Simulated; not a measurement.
A first try at a frozen displacement of one atom of SrPd5, space group P6/mmm, using the DFT code, driven from Python.

Input file `srpd5.extxyz`:
```text
6
Lattice="5.383 0.0 0.0 -2.6915 4.66181475 0.0 0.0 0.0 4.392" Properties=species:S:1:pos:R:3 pbc="T T T"
Sr    0.00000000    0.00000000    0.00000000
Pd   -0.00000000    3.10787650    0.00000000
Pd    2.69150000    1.55393825    0.00000000
Pd    2.69150000    0.00000000    2.19600000
Pd    1.34575000    2.33090737    2.19600000
Pd   -1.34575000    2.33090737    2.19600000
```

Notebook, run cell by cell (the value of a cell's last expression is shown):

In [1]:
```python
import dft as az
import numpy as np
```

In [2]:
```python
xtal = az.Crystal.from_extxyz("srpd5.extxyz")
```

In [3]:
```python
inverse = np.linalg.inv(np.array(xtal.lattice.vectors))
home = np.array(xtal.sites[2].position)
values = np.linspace(-0.1, 0.1, 5)
energies, pulls = [], []
for shift in values:
    moved = xtal.move(2, to=home + shift * inverse[0])
    base = (
        moved.calculation()
        .functional("r2scan")
        .pseudopotentials("paw")
        .basis(600)
        .kpoints(4, 4)
        .occupations("Fermi-Dirac", width=100 * az.meV)
        .forces()
    )
    report = base.run().report
    energies.append(report["free_energy_ev"])
    pulls.append(report["forces_ev_ang"][2][0])

# the force is minus the slope of the free energy
print("shift (A)   dE (eV)   force along x (eV/A)")
for shift, e, f in zip(values, energies, pulls):
    print(f"{shift:8.3f} {e - energies[2]:10.5f} {f:12.4f}")
print(f"stiffness from energies {2 * np.polyfit(values, energies, 2)[0]:.3f}, from forces {-np.polyfit(values, pulls, 1)[0]:.3f} eV/A^2")
```
```text
Traceback (most recent call last):
  File "<cell 3>", line 12, in <module>
    .kpoints(4, 4)
     ~~~~~~~^^^^^^
  ...
dft.errors.InputError: .kpoints: what is read by position is the divisions, one whole number for all three axes or three, or the one word "gamma", got (4, 4). The rest is named: spacing=, density=, length=, shift= (mesh steps: half a step is 0.5), center=, and points= for k-points listed one by one  [kpoints.mp_grid.grid]
```

Why does it end like this?

The fault: the mesh has two divisions, not one or three. The change:

```diff
--- before
+++ after
@@
         .basis(600)
-        .kpoints(4, 4)
+        .kpoints(5)
         .occupations("Fermi-Dirac", width=100 * az.meV)
```

Run as a notebook:

(earlier cells as before)

```python
inverse = np.linalg.inv(np.array(xtal.lattice.vectors))
home = np.array(xtal.sites[2].position)
values = np.linspace(-0.1, 0.1, 5)
energies, pulls = [], []
for shift in values:
    moved = xtal.move(2, to=home + shift * inverse[0])
    base = (
        moved.calculation()
        .functional("r2scan")
        .pseudopotentials("paw")
        .basis(600)
        .kpoints(5)
        .occupations("Fermi-Dirac", width=100 * az.meV)
        .forces()
    )
    report = base.run().report
    energies.append(report["free_energy_ev"])
    pulls.append(report["forces_ev_ang"][2][0])

# the force is minus the slope of the free energy
print("shift (A)   dE (eV)   force along x (eV/A)")
for shift, e, f in zip(values, energies, pulls):
    print(f"{shift:8.3f} {e - energies[2]:10.5f} {f:12.4f}")
print(f"stiffness from energies {2 * np.polyfit(values, energies, 2)[0]:.3f}, from forces {-np.polyfit(values, pulls, 1)[0]:.3f} eV/A^2")
```

    shift (A)   dE (eV)   force along x (eV/A)
      -0.100    0.02246       0.4502
      -0.050    0.00561       0.2245
       0.000    0.00000      -0.0000
       0.050    0.00561      -0.2245
       0.100    0.02246      -0.4502
    stiffness from energies 4.494, from forces 4.500 eV/A^2

What to keep in mind:
- The run is spin-unpolarised.
- For a metal this k-point mesh is coarse: on a finer one energies can move by several to tens of meV an atom and pressures by half a GPa or more, differences at one mesh by less.
- In a metal a curvature from energy changes of a few meV or less hangs on mesh and smearing, in size and even in sign.
- The structure is a deposited one; some such entries were measured under pressure or heat, so a shift against it needn't be the functional's error alone.
- All periodic images of the atom move with it, so the curvature is one diagonal element of the zone-centre force constants and no normal mode; a positive value doesn't exclude soft modes in which several atoms move.
- Hardware and time: 2.8 min on 1 thread of AMD EPYC 7R43 64-Core Processor (Zen 3), on a shared host, peak memory 0.87 GiB.
